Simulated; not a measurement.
Run times of several calculations on HgTe with Se replacing Te

HgTe with Se replacing Te, neutral cell. Cell: 24 atoms, space group C2, a = 9.311 Å, b = 9.311 Å, c = 10.423 Å, α = 90.00°, β = 90.00°, γ = 120.00°.

All runs are DFT with the program on 4 threads of Intel Xeon 6975P-C (Granite Rapids) (x86_64; 40 cores open to the job, memory cap 8.0 GiB, no GPU), a shared host.

Task: Rank the runs by wall time, shortest first.
A. relaxation of the ions, PBE, 420 eV, 3×3×2 k-points, smearing 0.01 eV
B. single point, PBE, 420 eV, 3×3×2 k-points, smearing 0.01 eV
C. single point at relaxed positions, r2SCAN, 500 eV, 3×3×2 k-points, smearing 0.01 eV

Result: B (42 s, 4.2 GiB), C (72 s, 6.1 GiB), A (1.7 min, 4.8 GiB).
